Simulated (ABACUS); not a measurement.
# MnIr (P4/mmm) in ABACUS: reference runs

Aim: a first look at MnIr with PBE, on the cell as given and on a disturbed one.

Everything below comes from runs of ABACUS 3.10.1. Logs are shortened: lines on timing, memory, paths and dates and some standing lists are left out, and cuts for length are marked.

### 1 The structure

It takes space group P4/mmm (No. 123, tetragonal). Conventional cell: a = 2.726 Å, b = 2.726 Å, c = 3.643 Å, α = 90.00°, β = 90.00°, γ = 90.00°. Ir (site symmetry 4/mmm) has 8 Mn at 2.65 Å and 4 Ir at 2.73 Å as nearest neighbours. Mn (site symmetry 4/mmm) has 8 Ir at 2.65 Å and 4 Mn at 2.73 Å as nearest neighbours.

### 2 Single point, PBE, collinear spin, ferromagnetic start

Contents of INPUT:

```
INPUT_PARAMETERS
suffix              MnIr
calculation         scf
basis_type          pw
pseudo_dir          ./
symmetry            1
dft_functional      pbe
ecutwfc             97
pseudo_rcut         10
nspin               2
nbands              23
ks_solver           dav
smearing_method     fd
smearing_sigma      0.00367493
scf_thr             1e-08
scf_nmax            100
mixing_type         broyden
mixing_beta         0.4
cal_force           1
cal_stress          1
kpar                4
```

Contents of STRU:

```
ATOMIC_SPECIES
Ir 192.2170 Ir.upf
Mn 54.9380 Mn.upf

LATTICE_CONSTANT
1.8897261246

LATTICE_VECTORS
2.7258966415 0.0000000000 0.0000000000
0.0000000000 2.7258966415 0.0000000000
0.0000000000 0.0000000000 3.6430000000

ATOMIC_POSITIONS
Direct

Ir
0.0
1
0.0000000000 0.0000000000 0.0000000000 1 1 1 mag 0.6

Mn
0.0
1
0.5000000000 0.5000000000 0.5000000000 1 1 1 mag 4
```

Contents of KPT:

```
K_POINTS
0
Gamma
10 10 7 0 0 0
```

Potentials or basis: PseudoDojo NC SR 0.4.1 PBE standard, plane waves.

Launch:

```
> OMP_NUM_THREADS=1 mpirun -np 4 abacus > log
```

running log:

```text
ABACUS v3.10.1

               Atomic-orbital Based Ab-initio Computation at UStc

 ------------------------------------------------------------------------------------

 READING GENERAL INFORMATION
                           global_out_dir = OUT.MnIr/
                           global_in_card = INPUT
                               pseudo_dir = ./
                              orbital_dir =
                                    DSIZE = 4
                                    GSIZE = 1

 READING UNITCELL INFORMATION
                                    ntype = 2
                  lattice constant (Bohr) = 1.88973
              lattice constant (Angstrom) = 1

 READING ATOM TYPE 1
                               atom label = Ir
                      L=0, number of zeta = 1
                      L=1, number of zeta = 1
                      L=2, number of zeta = 1
             number of atom for this type = 1
               magnetization of element 1 = 0.6

 READING ATOM TYPE 2
                               atom label = Mn
                      L=0, number of zeta = 1
                      L=1, number of zeta = 1
                      L=2, number of zeta = 1
             number of atom for this type = 1
               magnetization of element 2 = 4

                        TOTAL ATOM NUMBER = 2
DIRECT COORDINATES
    atom                   x                   y                   z     mag                  vx                  vy                  vz
taud_Ir1            0.0000000000        0.0000000000        0.0000000000  0.6000        0.0000000000        0.0000000000        0.0000000000
taud_Mn1            0.5000000000        0.5000000000        0.5000000000  4.0000        0.0000000000        0.0000000000        0.0000000000

                          Volume (Bohr^3) = 182.673
                             Volume (A^3) = 27.0693

 Lattice vectors: (Cartesian coordinate: in unit of a_0)
              +2.7259                  +0                  +0
                   +0             +2.7259                  +0
                   +0                  +0              +3.643
 Reciprocal vectors: (Cartesian coordinate: in unit of 2 pi/a_0)
            +0.366852                  -0                  +0
                   -0           +0.366852                  -0
                   +0                  -0           +0.274499
 The esolver type has been set to : ksdft_pw

                PAO radial cut off (Bohr) = 10

 Read in pseudopotential file is Ir.upf
                     pseudopotential type = NC
          exchange-correlation functional = PBE
                 nonlocal core correction = 1
                        valence electrons = 17
                                     lmax = 3
                           number of zeta = 4
                     number of projectors = 8
                           L of projector = 0
                           L of projector = 0
                           L of projector = 1
                           L of projector = 1
                           L of projector = 2
                           L of projector = 2
                           L of projector = 3
                           L of projector = 3
                PAO radial cut off (Bohr) = 10

 Read in pseudopotential file is Mn.upf
                     pseudopotential type = NC
          exchange-correlation functional = PBE
                 nonlocal core correction = 1
                        valence electrons = 15
                                     lmax = 2
                           number of zeta = 4
[... 5 lines left out ...]
                           L of projector = 2
                           L of projector = 2
     initial pseudo atomic orbital number = 20
 The readin total magnetization is 4.6

 SETUP THE ELECTRONS NUMBER
            electron number of element Ir = 17
      total electron number of element Ir = 17
            electron number of element Mn = 15
      total electron number of element Mn = 15
            AUTOSET number of electrons:  = 32
                           occupied bands = 16
                                   NBANDS = 23
                                   NLOCAL = 18

%%%%%%%%%%%%%%%%%%%%%%%%%%%%%%%%%%%%%%%%%%%%%%%%%%%%%%%%%%%%%%%%%%%%%%%%%%%%%%%%%%%%%%%%%%%%%%%%%%%%%%%%%%
 Warning: the number of valence electrons in pseudopotential > 9 for Ir: [Xe] 4f14 5d7 6s2
 Warning: the number of valence electrons in pseudopotential > 7 for Mn: [Ar] 3d5 4s2
 Pseudopotentials with additional electrons can yield (more) accurate outcomes, but may be less efficient.
 If you're confident that your chosen pseudopotential is appropriate, you can safely ignore this warning.
%%%%%%%%%%%%%%%%%%%%%%%%%%%%%%%%%%%%%%%%%%%%%%%%%%%%%%%%%%%%%%%%%%%%%%%%%%%%%%%%%%%%%%%%%%%%%%%%%%%%%%%%%%

 SETUP THE PLANE WAVE BASIS
 energy cutoff for charge/potential (unit:Ry) = 388
            fft grid for charge/potential = [ 36, 36, 45 ]
                        fft grid division = [ 1, 1, 1 ]
        big fft grid for charge/potential = [ 36, 36, 45 ]
                                     nbxx = 58320
                                     nrxx = 58320

[... 59 lines left out ...]
                     BRAVAIS LATTICE NAME = 05. Tetrogonal P (simple)
                                    ibrav = 5
                       right hand lattice = 1
(for k-lattice: )
                             BRAVAIS TYPE = 5
                     BRAVAIS LATTICE NAME = 05. Tetrogonal P (simple)
                                    ibrav = 5
                       right hand lattice = 1
                        ROTATION MATRICES = 16
                               nkstot_ibz = 84
K-POINTS REDUCTION ACCORDING TO SYMMETRY
     IBZ    DIRECT_X    DIRECT_Y    DIRECT_Z  WEIGHT  ibz2bz
       1  0.00000000  0.00000000  0.00000000  0.0014       0
       2  0.10000000  0.00000000  0.00000000  0.0057       1
       3  0.20000000  0.00000000  0.00000000  0.0057       2
       4  0.30000000  0.00000000  0.00000000  0.0057       3
       5  0.40000000  0.00000000  0.00000000  0.0057       4
       6  0.50000000  0.00000000  0.00000000  0.0029       5
[... 22 lines left out ...]
      29  0.20000000  0.10000000  0.14285714  0.0229     112
      30  0.30000000  0.10000000  0.14285714  0.0229     113
[... 54 further k points ...]

                               nkstot now = 84
[... K-POINTS DIRECT COORDINATES: 84 rows ...]

           k-point number in this process = 21
       minimum distributed K point number = 21
[... stars of the k points ...]
                             nks(nspin=2) = 42
                          nkstot(nspin=2) = 168

[... K-POINTS CARTESIAN COORDINATES: 42 rows ...]

[... K-POINTS DIRECT COORDINATES: 42 rows ...]

 SETUP PLANE WAVES FOR WAVE FUNCTIONS
     energy cutoff for wavefunc (unit:Ry) = 97
              fft grid for wave functions = [ 36, 36, 45 ]
                    number of plane waves = 3799
                         number of sticks = 241

 PARALLEL PW FOR WAVE FUNCTIONS
     PROC   COLUMNS(POT)             PW
        1            241           3799
 --------------- sum -------------------
        1            241           3799

 SETUP NONLOCAL PSEUDOPOTENTIALS IN PLANE WAVE BASIS
 Ir non-local projectors:
 projector 1 L=0
 projector 2 L=0
 projector 3 L=1
 projector 4 L=1
 projector 5 L=2
 projector 6 L=2
 projector 7 L=3
 projector 8 L=3
 Mn non-local projectors:
 projector 1 L=0
 projector 2 L=0
 projector 3 L=1
 projector 4 L=1
 projector 5 L=2
 projector 6 L=2
      TOTAL NUMBER OF NONLOCAL PROJECTORS = 50

 Init Non-Local PseudoPotential table :
 Init Non-Local-Pseudopotential done.

                                     npwx = 2984

 Make real space PAO into reciprocal space.
       max mesh points in Pseudopotential = 1001
     dq(describe PAO in reciprocal space) = 0.01
                                    max q = 1186

 number of pseudo atomic orbitals for Ir is 4
WARNING: norm of atomic wavefunction # 4 of atomic type Ir is 0.999964, renormalized

 number of pseudo atomic orbitals for Mn is 4
WARNING: norm of atomic wavefunction # 4 of atomic type Mn is 0.999871, renormalized

 -------------------------------------------
 SELF-CONSISTENT
 -------------------------------------------
                                 init_chg = atomic

 PW ALGORITHM --------------- ION=   1  ELEC=   1--------------------------------
 Notice: Threshold on eigenvalues was too large.
 hsover_error=0.32 > DRHO=0.105194
 Origin diag ethr = 0.01
 New diag ethr = 0.00032873
          total magnetism (Bohr mag/cell) = 3.08813
       absolute magnetism (Bohr mag/cell) = 3.18015
                        nelec for spin up = 17.5441
                      nelec for spin down = 14.4559

 Density error is 0.105621514496
                          Error Threshold = 0.000328729799487
----------------------------------------------------------
     Energy           Rydberg                 eV
----------------------------------------------------------
 E_KohnSham     -448.1475425897      -6097.3601239182
 E_Harris       -449.7163547424      -6118.7049082864
 E_Fermi        1.5959124131         21.7135023268
----------------------------------------------------------
[... 151 lines left out ...]
 Density error is 6.6130772169e-09
                          Error Threshold = 2.30264697026e-10
----------------------------------------------------------
     Energy           Rydberg                 eV
----------------------------------------------------------
 E_KohnSham     -448.1755638915      -6097.7413732877
 E_KS(sigma->0) -448.1749117409      -6097.7325003227
 E_Harris       -448.1754842771      -6097.7402900781
 E_band         -21.6268197622       -294.2479783850
 E_one_elec     -119.5207752960      -1626.1635734033
 E_Hartree      80.7097286845        1098.1121941428
 E_xc           -80.3480397557       -1093.1911638082
 E_Ewald        -329.0151732229      -4476.4810842889
 E_entropy(-TS) -0.0013043013        -0.0177459300
 E_descf        0.0000000000         0.0000000000
 E_exx          0.0000000000         0.0000000000
 E_Fermi        1.5700862192         21.3621189328
----------------------------------------------------------

 charge density convergence is achieved
 final etot is -6097.7413733 eV
 EFERMI = 21.362118933 eV

 STATE ENERGY(eV) AND OCCUPATIONS    NSPIN == 2
SPIN UP :
 1/21 kpoint (Cartesian) = 0.0000 0.0000 0.0000 (2945 pws)
       1       -71.0383     0.00142857
       2       -59.3511     0.00142857
       3       -28.3288     0.00142857
       4       -28.1378     0.00142857
       5       -28.1378     0.00142857
       6       -27.6658     0.00142857
[... 140 lines left out ...]
      22        32.9999        0.00000
      23        35.0808        0.00000

[... levels at 36 further k points ...]

------------------------------------------------------------------------------------------
 TOTAL-FORCE (eV/Angstrom)
------------------------------------------------------------------------------------------
                       Ir1         0.0000000000         0.0000000000         0.0000000000
                       Mn1         0.0000000000         0.0000000000         0.0000000000
------------------------------------------------------------------------------------------

----------------------------------------------------------------
 TOTAL-STRESS (KBAR)
----------------------------------------------------------------
        45.8048291851         0.0000000000         0.0000000000
         0.0000000000        45.8048291851         0.0000000000
        -0.0000000000         0.0000000000       -22.7952497523
----------------------------------------------------------------
 TOTAL-PRESSURE: 22.938136 KBAR

 --------------------------------------------
 !FINAL_ETOT_IS -6097.7413732876912036 eV
 --------------------------------------------
```

Run time: 24 s. Hardware: 4 MPI ranks of AMD EPYC 9R45 (Zen 5), shared host; peak memory 0.56 GiB.

Results:

```
Free energy            : -6097.7414 eV
Pressure               : 2.3 GPa
Band gap on the k mesh : none (metal or under the smearing width)
Net moment             : 2.79 μB per cell
Absolute moment        : 3.18 μB per cell
```

Stress tensor (GPa, compression positive):
```
 4.58  0.00  0.00
 0.00  4.58  0.00
 0.00  0.00 -2.28
```

### 3 Single point, PBE, collinear spin, ferromagnetic start (atoms moved at random, drawn with an rms of 0.05 Å)

INPUT is that of step 2.

STRU, as its differences from that of step 2:

```diff
@@ -18,3 +18,3 @@
 1
-0.0000000000 0.0000000000 0.0000000000 1 1 1 mag 0.6
+-0.0141610000 0.0135410000 -0.0013760000 1 1 1 mag 0.6
 
@@ -23,2 +23,2 @@
 1
-0.5000000000 0.5000000000 0.5000000000 1 1 1 mag 4
+0.5003490000 0.5104010000 0.5023870000 1 1 1 mag 4
```

KPT is that of step 2.

Potentials or basis: PseudoDojo NC SR 0.4.1 PBE standard, plane waves.

Launch:

```
> OMP_NUM_THREADS=1 mpirun -np 4 abacus > log
```

Run time: 99 s. Hardware: 4 MPI ranks of AMD EPYC 9R45 (Zen 5), shared host; peak memory 1.2 GiB.

The run converged. Its results:

| Property | Result |
| --- | --- |
| Free energy | -6097.7366 eV |
| Pressure | 2.4 GPa |
| Largest force | 0.229 eV/Å |
| Band gap on the k mesh | none (metal or under the smearing width) |
| Net moment | 2.78 μB per cell |
| Absolute moment | 3.17 μB per cell |

Forces in eV/Å, atoms in the order of the input:
```
Ir   0.197 -0.043  0.108
Mn  -0.197  0.043 -0.108
```

Stress tensor (GPa, compression positive):
```
 4.55 -0.02  0.07
-0.02  4.63 -0.02
 0.07 -0.02 -2.12
```

Levels at points of the mesh, in eV from the Fermi level:
Spin up:
```
           k point  band 13  band 14  band 15  band 16  band 17  band 18  band 19
(0.00, 0.00, 0.00)    -2.83    -2.52    -1.39    -0.99     0.75     0.93     0.94
(0.50, 0.00, 0.00)    -3.18    -2.92    -1.92    -1.84    -1.37    -0.55     0.81
(0.00, 0.50, 0.00)    -3.21    -2.93    -1.91    -1.83    -1.34    -0.56     0.81
(0.50, 0.50, 0.00)    -0.54    -0.46     0.65     0.88     0.89     1.67     1.69
```
Spin down:
```tsv
k point	band 13	band 14	band 15	band 16	band 17	band 18
(0.00, 0.00, 0.00)	-1.99	-0.12	0.01	1.62	2.38	2.54
(0.50, 0.00, 0.00)	-1.97	-0.93	-0.74	-0.36	0.87	1.20
(0.00, 0.50, 0.00)	-1.98	-1.00	-0.66	-0.35	0.88	1.20
(0.50, 0.50, 0.00)	1.87	1.94	1.94	2.20	2.70	2.70
```

The run has no spin-orbit coupling, so splittings on Ir are missing.
